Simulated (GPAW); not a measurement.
# Sn (Fd-3m) in GPAW: notebook

The runs below take Sn through relaxation of cell and atoms, with BLYP, r2SCAN, AM05, PBEsol.

Program: GPAW 26.7.0. These are calculated values, not measurements. Logs are shortened: lines on timing, memory, paths and dates and some standing lists are left out, and cuts for length are marked. The log counts tension as positive stress, the text compression.

### 1 Starting point

Symmetry: Fd-3m, No. 227, cubic system. Conventional cell: a = 6.467 Å, b = 6.467 Å, c = 6.467 Å, α = 90.00°, β = 90.00°, γ = 90.00°. Sn (site symmetry -43m) is surrounded by 4 Sn at 2.80 Å.

This isn't the form of Sn at room conditions, which is tetragonal (white tin).

### 2 Relaxation of cell and atoms, BLYP

The input, run.py:

```python
from ase.filters import FrechetCellFilter
from ase.io import read, write
from ase.optimize import BFGS
from gpaw import GPAW, PW, setup_paths

setup_paths.insert(0, '.')

atoms = read('Sn.xyz')

calc = GPAW(mode=PW(600),
            xc='BLYP',
            kpts={'size': (6, 6, 6), 'gamma': True},
            occupations={'name': 'fermi-dirac', 'width': 0.05},
            nbands=24,
            convergence={'density': 1e-05, 'energy': 1e-05},
            eigensolver='davidson',
            maxiter=150,
            txt='gpaw.txt')
atoms.calc = calc
opt = BFGS(FrechetCellFilter(atoms), trajectory='relax.traj', logfile='-')
done = opt.run(fmax=0.02, steps=60)
calc.write('gs.gpw')
write('result.traj', atoms)
print('Converged:', done)
print('Cell:', atoms.cell.cellpar().round(4))
print('Volume:', round(atoms.get_volume(), 4))
print(atoms.get_scaled_positions().round(5))
```

The input, Sn.xyz:

```xyz
2
Lattice="0.0000000000 3.2333428000 3.2333428000 3.2333428000 0.0000000000 3.2333428000 3.2333428000 3.2333428000 0.0000000000" Properties=species:S:1:pos:R:3 pbc="T T T"
Sn     4.8500142000      4.8500142000      4.8500142000
Sn     3.2333428000      3.2333428000      3.2333428000
```

Potentials or basis: PAW data sets generated in the run's folder for this functional, pw.

On the command line:

```bash
> gpaw-setup -f BLYP Sn
> OMP_NUM_THREADS=1 python run.py
```

gpaw.txt:

```text
__  _  _
 | _ |_)|_||  |
 |__||  | ||/\| - 26.7.0

Input parameters:
  mode=PW(ecut=600.0),
  convergence={'density': 1e-05, 'energy': 1e-05},
  eigensolver=Davidson(niter=2),
  kpts=MonkhorstPack(size=(6, 6, 6), gamma=True),
  maxiter=150,
  nbands=24,
  occupations=Occupations(name='fermi-dirac', width=0.05),
  xc=XC(name='BLYP')

Diagonalizing LCAO Hamiltonian
Converting LCAO to pw mode

            Sn

       Sn

Atoms  # Å, Bohr magnetons
|   | symbol |        x |        y |        z |    initial magnetic moments |
|---|--------|----------|----------|----------|-----------------------------|
| 0 |     Sn | 4.850014 | 4.850014 | 4.850014 | ( 0.0000,  0.0000,  0.0000) |
| 1 |     Sn | 3.233343 | 3.233343 | 3.233343 | ( 0.0000,  0.0000,  0.0000) |

Unit cell  # Å
| periodic |        x |        y |        z |  lengths |    angles |
|----------|----------|----------|----------|----------|-----------|
|      yes | 0.000000 | 3.233343 | 3.233343 | 4.572637 | 60.000000 |
|      yes | 3.233343 | 0.000000 | 3.233343 | 4.572637 | 60.000000 |
|      yes | 3.233343 | 3.233343 | 0.000000 | 4.572637 | 60.000000 |

Number of symmetries: 24
Symmetry operations  # r_c * U_cc + t_c -> r_c
|    | kind |            matrix            |
|----|------|------------------------------|
|  0 |  E   |  1, 0, 0,  0, 1, 0,  0, 0, 1 |
|  1 |  σ   |  1, 0, 0,  0, 0, 1,  0, 1, 0 |
|  2 |  σ   |  1, 0,-1,  0, 1,-1,  0, 0,-1 |
|  3 |  C3  |  1, 0,-1,  0, 0,-1,  0, 1,-1 |
|  4 |  C3  |  1,-1, 0,  0,-1, 1,  0,-1, 0 |
|  5 |  σ   |  1,-1, 0,  0,-1, 0,  0,-1, 1 |
|  6 |  σ   |  0, 1, 0,  1, 0, 0,  0, 0, 1 |
|  7 |  C3  |  0, 1, 0,  0, 0, 1,  1, 0, 0 |
|  8 |  C2  |  0, 1,-1,  1, 0,-1,  0, 0,-1 |
[... 124 lines left out ...]
|iter     | |      energy | eigst |  dens |
|---------|-|-------------|-------|-------|
|iter:   1| |   -6.711947 | +0.08 |       |
|iter:   2| |   -6.723217 | -1.44 | -1.44 |
|iter:   3| |   -6.673846 | -1.95 | -1.46 |
|iter:   4| |   -6.671059 | -3.29 | -2.05 |
|iter:   5| |   -6.671972 | -4.10 | -2.50 |
|iter:   6| |   -6.672139 | -4.43 | -3.00 |
|iter:   7| |   -6.672146c| -5.23 | -4.17 |
|iter:   8| |   -6.672148c| -5.90 | -4.52 |
|iter:   9| |   -6.672148c| -6.68 | -5.02c|
|iter:  10| |   -6.672148c| -7.33 | -5.33c|
|iter:  11| |   -6.672148c| -8.39c| -6.09c|
[... 46 lines left out ...]
Stress tensor  # eV/Ang^3
|         x |         y |         z |
|-----------|-----------|-----------|
| -0.038531 | -0.000000 |  0.000000 |
| -0.000000 | -0.038531 |  0.000000 |
|  0.000000 |  0.000000 | -0.038531 |
[... 32 lines left out ...]
|  2 |  σ   |  1, 0,-1,  0, 1,-1,  0, 0,-1 |
|  3 |  C3  |  1, 0,-1,  0, 0,-1,  0, 1,-1 |
|  4 |  C3  |  1,-1, 0,  0,-1, 1,  0,-1, 0 |
|  5 |  σ   |  1,-1, 0,  0,-1, 0,  0,-1, 1 |
|  6 |  σ   |  0, 1, 0,  1, 0, 0,  0, 0, 1 |
|  7 |  C3  |  0, 1, 0,  0, 0, 1,  1, 0, 0 |
|  8 |  C2  |  0, 1,-1,  1, 0,-1,  0, 0,-1 |
[... 200 lines left out ...]
Atoms  # Å, Bohr magnetons
|   | symbol |        x |        y |        z |    initial magnetic moments |
|---|--------|----------|----------|----------|-----------------------------|
| 0 |     Sn | 5.060032 | 5.060032 | 5.060032 | ( 0.0000,  0.0000,  0.0000) |
| 1 |     Sn | 3.373355 | 3.373355 | 3.373355 | ( 0.0000,  0.0000,  0.0000) |

Unit cell  # Å
| periodic |        x |         y |        z |  lengths |    angles |
|----------|----------|-----------|----------|----------|-----------|
|      yes | 0.000000 |  3.373355 | 3.373355 | 4.770644 | 60.000000 |
|      yes | 3.373355 | -0.000000 | 3.373355 | 4.770644 | 60.000000 |
|      yes | 3.373355 |  3.373355 | 0.000000 | 4.770644 | 60.000000 |

Number of symmetries: 24
Symmetry operations  # r_c * U_cc + t_c -> r_c
|    | kind |            matrix            |
|----|------|------------------------------|
|  0 |  E   |  1, 0, 0,  0, 1, 0,  0, 0, 1 |
|  1 |  σ   |  1, 0, 0,  0, 0, 1,  0, 1, 0 |
|  2 |  σ   |  1, 0,-1,  0, 1,-1,  0, 0,-1 |
|  3 |  C3  |  1, 0,-1,  0, 0,-1,  0, 1,-1 |
|  4 |  C3  |  1,-1, 0,  0,-1, 1,  0,-1, 0 |
|  5 |  σ   |  1,-1, 0,  0,-1, 0,  0,-1, 1 |
|  6 |  σ   |  0, 1, 0,  1, 0, 0,  0, 0, 1 |
|  7 |  C3  |  0, 1, 0,  0, 0, 1,  1, 0, 0 |
|  8 |  C2  |  0, 1,-1,  1, 0,-1,  0, 0,-1 |
[... 202 lines left out ...]
Atoms  # Å, Bohr magnetons
|   | symbol |        x |        y |        z |    initial magnetic moments |
|---|--------|----------|----------|----------|-----------------------------|
| 0 |     Sn | 5.094027 | 5.094027 | 5.094027 | ( 0.0000,  0.0000,  0.0000) |
| 1 |     Sn | 3.396018 | 3.396018 | 3.396018 | ( 0.0000,  0.0000,  0.0000) |

Unit cell  # Å
| periodic |        x |         y |         z |  lengths |    angles |
|----------|----------|-----------|-----------|----------|-----------|
|      yes | 0.000000 |  3.396018 |  3.396018 | 4.802695 | 60.000000 |
|      yes | 3.396018 | -0.000000 |  3.396018 | 4.802695 | 60.000000 |
|      yes | 3.396018 |  3.396018 | -0.000000 | 4.802695 | 60.000000 |

Number of symmetries: 24
Symmetry operations  # r_c * U_cc + t_c -> r_c
|    | kind |            matrix            |
|----|------|------------------------------|
|  0 |  E   |  1, 0, 0,  0, 1, 0,  0, 0, 1 |
|  1 |  σ   |  1, 0, 0,  0, 0, 1,  0, 1, 0 |
|  2 |  σ   |  1, 0,-1,  0, 1,-1,  0, 0,-1 |
|  3 |  C3  |  1, 0,-1,  0, 0,-1,  0, 1,-1 |
|  4 |  C3  |  1,-1, 0,  0,-1, 1,  0,-1, 0 |
|  5 |  σ   |  1,-1, 0,  0,-1, 0,  0,-1, 1 |
|  6 |  σ   |  0, 1, 0,  1, 0, 0,  0, 0, 1 |
|  7 |  C3  |  0, 1, 0,  0, 0, 1,  1, 0, 0 |
|  8 |  C2  |  0, 1,-1,  1, 0,-1,  0, 0,-1 |
[... 200 lines left out ...]
Atoms  # Å, Bohr magnetons
|   | symbol |        x |        y |        z |    initial magnetic moments |
|---|--------|----------|----------|----------|-----------------------------|
| 0 |     Sn | 5.101469 | 5.101469 | 5.101469 | ( 0.0000,  0.0000,  0.0000) |
| 1 |     Sn | 3.400979 | 3.400979 | 3.400979 | ( 0.0000,  0.0000,  0.0000) |

Unit cell  # Å
| periodic |        x |         y |        z |  lengths |    angles |
|----------|----------|-----------|----------|----------|-----------|
|      yes | 0.000000 |  3.400979 | 3.400979 | 4.809711 | 60.000000 |
|      yes | 3.400979 | -0.000000 | 3.400979 | 4.809711 | 60.000000 |
|      yes | 3.400979 |  3.400979 | 0.000000 | 4.809711 | 60.000000 |

Number of symmetries: 24
Symmetry operations  # r_c * U_cc + t_c -> r_c
|    | kind |            matrix            |
|----|------|------------------------------|
|  0 |  E   |  1, 0, 0,  0, 1, 0,  0, 0, 1 |
|  1 |  σ   |  1, 0, 0,  0, 0, 1,  0, 1, 0 |
|  2 |  σ   |  1, 0,-1,  0, 1,-1,  0, 0,-1 |
|  3 |  C3  |  1, 0,-1,  0, 0,-1,  0, 1,-1 |
|  4 |  C3  |  1,-1, 0,  0,-1, 1,  0,-1, 0 |
|  5 |  σ   |  1,-1, 0,  0,-1, 0,  0,-1, 1 |
|  6 |  σ   |  0, 1, 0,  1, 0, 0,  0, 0, 1 |
|  7 |  C3  |  0, 1, 0,  0, 0, 1,  1, 0, 0 |
|  8 |  C2  |  0, 1,-1,  1, 0,-1,  0, 0,-1 |
[... 187 lines left out ...]
Forces  # eV/Ang
|        x |        y |        z |
|----------|----------|----------|
|  0.00000 |  0.00000 |  0.00000 |  # Sn   0
| -0.00000 | -0.00000 | -0.00000 |  # Sn   1

# Writing to gs.gpw (mode='')
```

stdout:

```text
Step          Energy          fmax
BFGS:    0       -6.673220        1.302454
BFGS:    1       -6.738058        1.016616
BFGS:    2       -6.852301        0.171103
BFGS:    3       -6.856858        0.030625
BFGS:    4       -6.857032        0.000817
Converged: True
Cell: [ 4.8097  4.8097  4.8097 60.     60.     60.    ]
Volume: 78.6759
[[0.75 0.75 0.75]
 [0.5  0.5  0.5 ]]
```

Wall time 43 s (1 thread of Intel Xeon 6975P-C (Granite Rapids), shared host); peak memory 0.21 GiB.

Results:

```yaml
Free_energy: -6.8570 eV
Relaxed_volume: 39.34 Å³/atom
Relaxed_cell: a = 4.810 Å, b = 4.810 Å, c = 4.810 Å, α = 60.00°, β = 60.00°, γ = 60.00°
Space_group_after_relaxing_to_0.05_Å: Fd-3m (No. 227)
Energy_gained_by_relaxing: 90.9 meV/atom
Ionic_steps: 5
Pressure_after_relaxing: 0.0 GPa
Band_gap_on_the_k_mesh: none (metal or under the smearing width)
```

The path:
```
step  energy change (eV)  largest force (eV/Å)  pressure (GPa)  volume (Å³)
   1              0.0000                0.0000            6.17        67.61
   2             -0.0648                0.0000            4.69        69.52
   3             -0.1776                0.0000            0.71        76.77
   4             -0.1817                0.0000            0.13        78.33
   5             -0.1818                0.0000            0.00        78.68
```

Final structure:
```
Sn
1.0
     0.00000    3.40098    3.40098
     3.40098    0.00000    3.40098
     3.40098    3.40098    0.00000
Sn
2
Direct
  0.75000 0.75000 0.75000
  0.50000 0.50000 0.50000
```

Caveat: the real-space grid changes only in steps as the cell moves; the volume moved by over 15 % at a fixed basis, so the end points are rough. Zero-point motion and thermal expansion aren't in these numbers.

(Part 1 of 3 ends here.)
